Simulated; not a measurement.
# Rh: the effect of functional

Crystal: Rh.

```xyz
2
Lattice="2.7669 0.0000 0.0000 -1.3835 2.3962 0.0000 0.0000 0.0000 4.4868" Properties=species:S:1:pos:R:3 pbc="T T T"
Rh    0.0000    1.5975    1.1217
Rh    1.3835    0.7987    3.3651
```

This isn't the form of Rh at room conditions, which is fcc.

The cell isn't the ideal one: volume scaled by 1.04.

Alike in all runs:

```yaml
Program: an electronic-structure code
Task: single point
Potentials_or_basis: all-electron LAPW, scalar-relativistic
Basis_error_allowed: 0.001 eV/atom
k_mesh: 11 × 11 × 6
Occupations: fermi-dirac, width 0.05 eV
Spin: no spin polarisation
```

**Question.** One run gave: pressure -17.6 GPa. Which functional did it use?
A. LDA
B. r2SCAN
C. PBEsol

**Answer.** B.

```tsv
functional	cutoff	pressure (GPa)
LDA	262 eV (chosen from the basis error)	-26.7
PBEsol	263 eV (chosen from the basis error)	-21.4
r2SCAN	263 eV (chosen from the basis error)	-17.6
```

Wall time of the runs with 2 atoms in the input: PBEsol single point, 22 s; r2SCAN single point, 24 s; LDA single point, 27 s. They ran on one thread of Intel Xeon at 2.7 GHz. The times give a sense of scale, and aren't a controlled comparison. The hosts were shared, and the program was a development build.
